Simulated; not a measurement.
# NbCo2 (Fd-3m): reference runs

Reference runs on NbCo2: the cell as given and a disturbed copy.

Everything below comes from runs of the program. Logs are shortened: lines on timing, memory, paths and dates and some standing lists are left out, and cuts for length are marked.

**1. The crystal as given**

Symmetry: Fd-3m, No. 227, cubic system. The conventional cell has a = 6.774 Å, b = 6.774 Å, c = 6.774 Å, α = 90.00°, β = 90.00°, γ = 90.00°. Nb (site symmetry -43m) is surrounded by 12 Co at 2.81 Å and 4 Nb at 2.93 Å. Co (site symmetry -3m) is surrounded by 6 Co at 2.39 Å.

**2. Single point, PBEsol, collinear spin, ferromagnetic start**

File input.yaml:

```yaml
crystal:
  lattice:
    - [0.0, 3.387, 3.387]
    - [3.387, 0.0, 3.387]
    - [3.387, 3.387, 0.0]
  atoms:
    - { symbol: Nb, position: [0.75, 0.75, 0.75] }
    - { symbol: Nb, position: [0.5, 0.5, 0.5] }
    - { symbol: Co, position: [0.125, 0.625, 0.125], spin: 2.0 }
    - { symbol: Co, position: [0.125, 0.125, 0.625], spin: 2.0 }
    - { symbol: Co, position: [0.625, 0.125, 0.125], spin: 2.0 }
    - { symbol: Co, position: [0.125, 0.125, 0.125], spin: 2.0 }
hamiltonian:
  xc: pbesol
  pseudopotentials: { kind: paw }
magnetization:
  spin_polarized: true
kpoints:
  mp_grid: { grid: [7, 7, 7] }
scf:
  occupations: { method: fermi_dirac, width: 0.05 }
output:
  forces: true
  stress: true
  eigenvalues: true
  write_density: true
  write_potential: true
  elf: true
  volumetric_format: npy
```

Potentials or basis: built-in PAW.

Command:

```
$ dft run input.yaml --threads 2 --pin off --max-ram 5632MiB --backend cpu --events-out ev --progress --plain --runs-dir out
```

What it wrote:

```text
Warning: RAYON_NUM_THREADS=2 ignored (pool sized by the plan → 2); use --threads N
Engine: dft, aarch64-unknown-linux-gnu
Pseudopotentials: kind: paw
Pseudopotential: Nb, paw, valence charge 13, recommended cutoff 420 eV (normal), Nb.paw
Pseudopotential: Co, paw, valence charge 17, recommended cutoff 420 eV (normal), Co.paw
Functional definition: PBEsol
  exchange = pbesol_x
  correlation = pbesol_c
Crystal: 6 atoms, lattice volume = 77.710 Å³
Basis set: ecut = 420 eV, 1471 PW (Γ), exchange–correlation on 72×72×72 points (8 copies of the dense FFT grid, shifted against one another)
Bands: 62, of which v1, the nominal top of the filled ones, is band 47 counted from 1 (46 counted from 0)
Symmetry: 48 space group operations
Space group: Fd-3m (ITA 227), of the structure as read, at distance tolerance 4.3e-5 Å
Magnetic group: BNS 227.128 (UNI 1630), of the structure as read, at distance tolerance 4.3e-5 Å
k-points: 20 of 343
Non-local potential: Nb, projectors of the file, l = 0: 3, l = 1: 2, l = 2: 2, l = 3: 1
Non-local potential: Co, projectors of the file, l = 0: 3, l = 1: 2, l = 2: 3, l = 3: 1
PAW form: soft (Blöchl's): semilocal exchange-correlation on the pseudo side does not see the compensation charge
PAW frozen core: Nb, regenerated for the run's functional, and the local potential with it (the file was generated under x = pbe(κ = 0.804, μ = 0.2195149727645171), c = pbe(β = 0.06672455060314922))
PAW frozen core: Co, regenerated for the run's functional, and the local potential with it (the file was generated under x = pbe(κ = 0.804, μ = 0.2195149727645171), c = pbe(β = 0.06672455060314922))
PAW one-centre angular grid: Nb, 590 points (default); XC on 64 Gauss nodes
PAW one-centre angular grid: Co, 590 points (default); XC on 64 Gauss nodes
Initial density: superposition of atomic densities (chi_scale 0.1, normalization cell)
Starting moments: Σ|m| = 8 μB on 4 of 6 sites
Initial wavefunctions: pseudopotential atomic-orbital guess
Functional: x = pbesol(κ = 0.804, μ = 0.12345679012345678), c = pbesol(β = 0.046)
[... 21 lines left out ...]
SCF converged after 16 iterations
Magnetization: 0.9512 μB (47.4756 up, 46.5244 down)
Absolute magnetization: 1.1448 μB (∫|ρ↑−ρ↓|, with the PAW one-centre terms)
Spin contamination: 0.0327 ħ² per cell (⟨S²⟩ above its minimum at these occupations)
Per-site moments (μB) at R_I (Å): [(-0.028523154980233324, 1.158445217008792), (-0.028523154980232918, 1.158445217008792), (0.2600333135679739, 0.9879254005000199), (0.260033313567974, 0.9879254005000199), (0.26003331356797377, 0.9879254005000199), (0.2600333135679738, 0.9879254005000199)]
Free energy (F): -29363.919905 eV
Harris-Foulkes:  -29363.919905 eV  (|F-HF|=1.75e-10)
Internal energy: -29363.837741 eV  (E = F + TS)
E sigma→0 (E₀):  -29363.878823 eV
Entropy (-TS):   -0.082164 eV (-13.694 meV/atom)
Fermi energy:    18.767895 eV
--- Per-component energies (eV) ---
  E_band       = -1087.620784
  E_kinetic    = 2609.061298
  E_local      = -14123.733933  (includes V_loc(G=0)·N_el)
  E_nonlocal   = 2051.440896
  E_hartree    = 5888.953283
  E_xc         = -982.476288
  E_vxc        = -1246.360747  (∫ρ·V_xc dr)
  E_paw        = -11958.646842  (= ΣΔE_a)
  E_vpaw       = -2155.936946  (= ΣTr[D̂ρ^β])
  E_aug_tail   = 0.000301  (compensation charges beyond the density's cutoff)
  E_ewald      = -12849.567551
  E_core_change = 1.131095  (= ΣΔE_core)
  E_smearing   = -0.082164  (= −TS)
  E_closure    = 0.000000  (closes the sum)
  Σ components = -29363.919905   (vs F -29363.919905, Δ=0.00e0)
--- Forces (eV/Å), atoms counted from 1 ---
  atom   1  Nb    -0.00000000    -0.00000000    -0.00000000
  atom   2  Nb    -0.00000000    -0.00000000     0.00000000
  atom   3  Co     0.00000000    -0.00000000     0.00000000
  atom   4  Co     0.00000000    -0.00000000    -0.00000000
  atom   5  Co     0.00000000    -0.00000000    -0.00000000
  atom   6  Co     0.00000000    -0.00000000     0.00000000
  max |Σ_I F_I| component: 9.25e-18 eV/Å
--- Stress (GPa, compression-positive) ---
      -12.843615      -0.000000      -0.000000
        0.000000     -12.843615      -0.000000
        0.000000       0.000000     -12.843615
  P = ⅓ Tr σ = -12.8436 GPa (-128.436 kbar)
--- Band table (eV; the first three rows and the last of 40) ---
  k-point 0 ↑: bands = ["-76.0940", "-76.0338", "-76.0338", "-76.0338", "-39.8175", "-39.5669", "-39.5669", "-39.5669", "-39.4709", "-39.4709", "-39.3500", "-39.3500", "-39.3500", "-39.3302", "-39.3302", "-39.3302", "-36.1954", "-36.0375", "-12.4046", "-12.4046", "-12.4046", "-12.0246", "-12.0246", "-12.0246", "10.6271", "14.1317", "14.5808", "14.5808", "14.5808", "15.7417", "15.7417", "15.7417", "15.9114", "15.9114", "16.4198", "16.4198", "17.6551", "17.6551", "17.6551", "17.6605", "17.6605", "17.6605", "17.9108", "17.9108", "18.0156", "18.0156", "18.0156", "19.3132", "19.3132", "19.3132", "19.4836", "19.4836", "19.4836", "19.8134", "22.0129", "22.0129", "26.1732", "26.1732", "26.1732", "26.5434", "27.3344", "27.3344"]
  k-point 1 ↑: bands = ["-76.0918", "-76.0361", "-76.0338", "-76.0338", "-39.8047", "-39.5657", "-39.5615", "-39.5615", "-39.4679", "-39.4679", "-39.3650", "-39.3533", "-39.3533", "-39.3355", "-39.3355", "-39.3302", "-36.1890", "-36.0433", "-12.4124", "-12.4124", "-12.4022", "-12.0291", "-12.0163", "-12.0163", "10.8722", "14.1982", "14.5713", "14.5713", "14.6610", "15.5277", "15.7199", "15.7199", "15.9535", "15.9535", "16.5627", "16.5627", "17.2443", "17.3423", "17.3423", "17.7246", "17.7246", "17.7420", "17.9514", "17.9514", "18.0038", "18.1891", "18.1891", "18.6180", "19.2539", "19.2539", "19.3132", "19.5111", "19.5111", "20.7007", "21.9196", "21.9196", "24.7174", "25.8167", "25.8167", "26.9235", "27.5214", "27.5214"]
  k-point 2 ↑: bands = ["-76.0860", "-76.0418", "-76.0339", "-76.0339", "-39.7729", "-39.5608", "-39.5491", "-39.5491", "-39.4570", "-39.4570", "-39.4037", "-39.3709", "-39.3709", "-39.3414", "-39.3414", "-39.3301", "-36.1729", "-36.0585", "-12.4289", "-12.4289", "-12.4006", "-12.0351", "-11.9988", "-11.9988", "11.5582", "14.1788", "14.5866", "14.5866", "14.9186", "15.0916", "15.7894", "15.7894", "16.0532", "16.0532", "16.5393", "16.5393", "16.6103", "17.0445", "17.0445", "17.2945", "17.8069", "17.8069", "17.9776", "18.0055", "18.0055", "18.2939", "18.5617", "18.5617", "18.9114", "18.9114", "19.3131", "19.6953", "19.6953", "21.3332", "21.8009", "21.8009", "22.9646", "24.8713", "24.8713", "27.6335", "27.6335", "27.7477"]
  k-point 19 ↓: bands = ["-75.7611", "-75.7527", "-75.7266", "-75.7266", "-39.3607", "-39.3134", "-39.2023", "-39.1978", "-39.1672", "-39.1491", "-39.1255", "-39.1154", "-39.0778", "-39.0765", "-39.0764", "-39.0503", "-36.1434", "-36.1225", "-12.5172", "-12.4990", "-12.2780", "-12.1975", "-11.9712", "-11.9568", "13.4246", "13.8144", "14.5609", "14.8276", "15.2884", "15.6447", "15.8609", "15.9500", "16.1465", "16.2009", "16.3218", "16.3709", "16.7559", "16.7856", "16.9045", "17.1404", "17.1679", "17.3964", "17.8703", "17.9063", "18.5380", "18.7012", "18.9780", "18.9885", "19.3364", "19.4235", "19.7453", "19.9714", "20.5839", "21.0887", "21.1958", "21.6907", "21.8064", "21.8210", "24.9046", "26.4642", "28.7227", "28.7811"]
```

Run time: 15 s. Hardware: 2 threads of Arm Neoverse V2, shared host; peak memory 0.5 GiB.

Results:

| Property | Result |
| --- | --- |
| Free energy | -29363.9199 eV |
| Pressure | -12.8 GPa |
| Band gap on the k mesh | none (metal or under the smearing width) |
| Net moment | 0.95 μB per cell |
| Absolute moment | 1.14 μB per cell |
| Site moments | Nb -0.03; Co +0.26 μB |

Caveat: the PAW data sets come from PBE, with cores solved anew for the run's functional, which leaves a small shift of forces and pressure.

**3. Single point, PBEsol, collinear spin, ferromagnetic start (atoms moved at random, drawn with an rms of 0.05 Å)**

File input.yaml:

```yaml
crystal:
  lattice:
    - [0.0, 3.387, 3.387]
    - [3.387, 0.0, 3.387]
    - [3.387, 3.387, 0.0]
  atoms:
    - { symbol: Nb, position: [0.751779, 0.751758, 0.754738] }
    - { symbol: Nb, position: [0.489055, 0.495047, 0.51281] }
    - { symbol: Co, position: [0.120234, 0.633539, 0.111966], spin: 2.0 }
    - { symbol: Co, position: [0.133128, 0.121349, 0.628704], spin: 2.0 }
    - { symbol: Co, position: [0.630271, 0.123846, 0.129862], spin: 2.0 }
    - { symbol: Co, position: [0.11965, 0.127995, 0.123487], spin: 2.0 }
hamiltonian:
  xc: pbesol
  pseudopotentials: { kind: paw }
magnetization:
  spin_polarized: true
kpoints:
  mp_grid: { grid: [7, 7, 7] }
scf:
  occupations: { method: fermi_dirac, width: 0.05 }
output:
  forces: true
  stress: true
  eigenvalues: true
  write_density: true
  write_potential: true
  elf: true
  volumetric_format: npy
```

Potentials or basis: built-in PAW.

Command:

```
$ dft run input.yaml --threads 2 --pin off --max-ram 5632MiB --backend cpu --events-out ev --progress --plain --runs-dir out
```

What it wrote:

```text
Warning: RAYON_NUM_THREADS=2 ignored (pool sized by the plan → 2); use --threads N
[... 2 set-up lines as earlier in the session ...]
[... 88 lines left out ...]
       -0.195037       0.095819     -12.337477
  P = ⅓ Tr σ = -12.3467 GPa (-123.467 kbar)
--- Band table (eV; the first three rows and the last of 344) ---
  k-point 0 ↑: bands = ["-76.0946", "-76.0376", "-76.0328", "-76.0263", "-39.8240", "-39.5757", "-39.5685", "-39.5620", "-39.4735", "-39.4676", "-39.3505", "-39.3482", "-39.3463", "-39.3364", "-39.3260", "-39.3185", "-36.1909", "-36.0308", "-12.4443", "-12.3988", "-12.3628", "-12.0573", "-12.0228", "-11.9785", "10.6295", "14.1230", "14.5313", "14.5761", "14.6217", "15.7340", "15.7353", "15.7522", "15.8958", "15.9037", "16.4238", "16.4361", "17.5579", "17.5995", "17.6038", "17.7080", "17.7240", "17.7436", "17.9006", "17.9161", "18.0116", "18.0178", "18.0256", "19.2941", "19.3142", "19.3187", "19.4508", "19.4708", "19.5127", "19.8564", "22.0002", "22.0193", "26.0075", "26.1587", "26.3107", "26.5372", "27.2024", "27.3464"]
  k-point 1 ↑: bands = ["-76.0923", "-76.0399", "-76.0331", "-76.0262", "-39.8111", "-39.5745", "-39.5644", "-39.5552", "-39.4714", "-39.4649", "-39.3648", "-39.3530", "-39.3501", "-39.3398", "-39.3297", "-39.3195", "-36.1851", "-36.0362", "-12.4508", "-12.4014", "-12.3665", "-12.0549", "-12.0207", "-11.9715", "10.8747", "14.1856", "14.5498", "14.5999", "14.6458", "15.5282", "15.7042", "15.7159", "15.9442", "15.9504", "16.5577", "16.5672", "17.2513", "17.3064", "17.3489", "17.7094", "17.7373", "17.7817", "17.9413", "17.9545", "18.0088", "18.1950", "18.2133", "18.6177", "19.2449", "19.2604", "19.3273", "19.4879", "19.5101", "20.7167", "21.9000", "21.9209", "24.6641", "25.7777", "25.8777", "26.8641", "27.4371", "27.5552"]
  k-point 2 ↑: bands = ["-76.0861", "-76.0461", "-76.0333", "-76.0260", "-39.7790", "-39.5730", "-39.5514", "-39.5403", "-39.4638", "-39.4550", "-39.4012", "-39.3728", "-39.3671", "-39.3421", "-39.3348", "-39.3202", "-36.1704", "-36.0498", "-12.4648", "-12.4095", "-12.3757", "-12.0503", "-12.0120", "-11.9563", "11.5609", "14.1611", "14.5881", "14.5965", "14.9068", "15.0912", "15.7577", "15.7777", "16.0441", "16.0527", "16.5246", "16.5323", "16.6531", "17.0230", "17.0351", "17.3078", "17.7894", "17.8381", "17.9665", "18.0024", "18.0326", "18.2832", "18.5873", "18.6080", "18.9053", "18.9422", "19.3216", "19.6788", "19.6826", "21.3230", "21.7717", "21.8051", "22.9063", "24.8390", "24.9034", "27.5531", "27.5993", "27.7438"]
  k-point 171 ↓: bands = ["-75.7858", "-75.7547", "-75.7424", "-75.7360", "-39.4346", "-39.2829", "-39.2496", "-39.2306", "-39.1752", "-39.1584", "-39.1357", "-39.1206", "-39.1071", "-39.0647", "-39.0623", "-39.0502", "-36.1537", "-36.0993", "-12.4946", "-12.4629", "-12.3762", "-12.0872", "-11.9972", "-11.9683", "12.9074", "13.6550", "14.6576", "14.7391", "14.7792", "15.6011", "16.0494", "16.1495", "16.2524", "16.3163", "16.3540", "16.4046", "16.4495", "16.6422", "17.0136", "17.0608", "17.8587", "17.9277", "17.9811", "18.2965", "18.4926", "18.6681", "18.8123", "18.9746", "19.0594", "19.1971", "19.7058", "19.8458", "20.0020", "20.5140", "21.6510", "22.0408", "23.0934", "23.3276", "23.4973", "27.7799", "28.0158", "29.0335"]
```

v_z.tsv:

```text
# z_ang	v_es[eV]	v_tot_up[eV]	v_tot_dn[eV]
# format = dft-planar-average/11
# xc	pbesol
# density_cutoff_ev	1680
# datasets	Nb=:simpson_from_first_knot:soft:shift=-741135	Co=:simpson_from_first_knot:soft:shift=-648408
# lattice	0.000000000	3.387000000	3.387000000
# lattice	3.387000000	0.000000000	3.387000000
# lattice	3.387000000	3.387000000	0.000000000
# sites	6
# site	41	5.102501952	5.102573079	5.092479819
# site	41	3.413611659	3.393316755	3.333153474
# site	27	2.525025435	0.786461400	2.553029151
# site	27	2.540429511	2.580324984	0.861913599
# site	27	0.859308996	2.574570471	2.554194279
# site	27	0.851769534	0.823505019	0.838773615
0.000000	8.138310e0	-5.101490e0	-5.067649e0
0.133054	6.084991e0	-7.771046e0	-7.733374e0
0.266108	4.295925e0	-1.016567e1	-1.012868e1
0.399162	3.013949e0	-1.191729e1	-1.188278e1
0.532216	2.398488e0	-1.276657e1	-1.273379e1
0.665270	2.531096e0	-1.258806e1	-1.255482e1
[... 28 lines left out ...]
4.523833	1.174661e1	-5.871727e-1	-5.781808e-1
4.656887	1.014157e1	-2.571241e0	-2.547266e0
```

Run time: 4 min. Hardware: 2 threads of Arm Neoverse V2, shared host; peak memory 1.3 GiB.

What came out:

| Item | Value |
| --- | --- |
| Free energy | -29363.8670 eV |
| Pressure | -12.3 GPa |
| Largest force | 0.646 eV/Å |
| Band gap on the k mesh | none (metal or under the smearing width) |
| Net moment | 0.91 μB per cell |
| Absolute moment | 1.09 μB per cell |
| Site moments | Nb -0.02, -0.03; Co +0.24, +0.25 μB |

Forces in eV/Å, atoms in the order of the input:
```
Nb  -0.017 -0.103 -0.243
Nb  -0.090  0.037  0.352
Co  -0.103  0.555 -0.314
Co  -0.065 -0.535  0.249
Co   0.124 -0.438 -0.177
Co   0.151  0.483  0.134
```

Levels at points of the mesh, in eV from the Fermi level:
Spin up:
| k point | band 43 | band 44 | band 45 | band 46 | band 47 | band 48 | band 49 | band 50 | band 51 | band 52 |
| --- | --- | --- | --- | --- | --- | --- | --- | --- | --- | --- |
| (0.00, 0.00, 0.00) | -0.87 | -0.85 | -0.76 | -0.75 | -0.74 | 0.53 | 0.55 | 0.55 | 0.68 | 0.70 |
Spin down:
```tsv
k point	band 44	band 45	band 46	band 47	band 48	band 49
(0.00, 0.00, 0.00)	-0.61	-0.49	-0.48	-0.47	0.76	0.79
```

Caveat: the PAW data sets come from PBE, with cores solved anew for the run's functional, which leaves a small shift of forces and pressure.
